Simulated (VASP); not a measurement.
Set up this calculation in VASP 6.6.1, as the native input.

- Task: relaxation of cell and atoms
- Functional: LDA
- Potentials or basis: VASP PAW LDA potentials, release 64 (Cs_sv, I)
- Cutoff: 600 eV
- k mesh: 6 × 6 × 6
- Occupations: gaussian, width 0.02 eV
- Spin: no spin polarisation
- Dipole correction: no
- Further INCAR settings: ALGO = Fast; EDIFF = 1e-07; IBRION = 2; EDIFFG = -0.005; NSW = 100; ISIF = 3

The structure of CsI lies in POSCAR:

```
CsI
1.0
    0.0000000000      3.9050812520      3.9050812520
    3.9050812520      0.0000000000      3.9050812520
    3.9050812520      3.9050812520      0.0000000000
Cs I
1 1
Direct
    0.0000000000      0.0000000000      0.0000000000
    0.5000000000      0.5000000000      0.5000000000
```

The cell comes from a database or a generator and needn't be the stable form of this composition.

The input as run:

INCAR

```
SYSTEM = CsI
ALGO = Fast
EDIFF = 1E-7
EDIFFG = -0.005
ENCUT = 600
GGA = CA
IBRION = 2
ISIF = 3
ISMEAR = 0
LASPH = .TRUE.
LCHARG = .FALSE.
LREAL = .FALSE.
LWAVE = .FALSE.
NELM = 60
NSW = 100
PREC = Accurate
SIGMA = 0.02
```

KPOINTS

```
k-points
0
G
  6 6 6
  0 0 0
```

Potentials or basis: VASP PAW LDA potentials, release 64 (Cs_sv, I).

Launch:

```console
$ cat potpaw_LDA.64/Cs_sv/POTCAR potpaw_LDA.64/I/POTCAR > POTCAR
$ mpirun -np 1 vasp_std > vasp.out
```

Results of the run:

```json
{"Relaxed volume": "52.12 Å³/atom", "Relaxed cell": "a = 5.283 Å, b = 5.283 Å, c = 5.283 Å, α = 60.00°, β = 60.00°, γ = 60.00°", "Space group after relaxing (to 0.05 Å)": "Fm-3m (No. 225)", "Energy gained by relaxing": "33.6 meV/atom", "Ionic steps": "5", "Pressure after relaxing": "0.0 GPa", "Band gap on the k mesh": "3.82 eV, direct"}
```

Caveat: spin-orbit coupling is left out, which moves the levels of the heavy elements.

It took 74 s on 1 thread of Intel(R) Xeon(R) 6975P-C (Granite Rapids), on a shared host, peak memory 0.26 GiB.
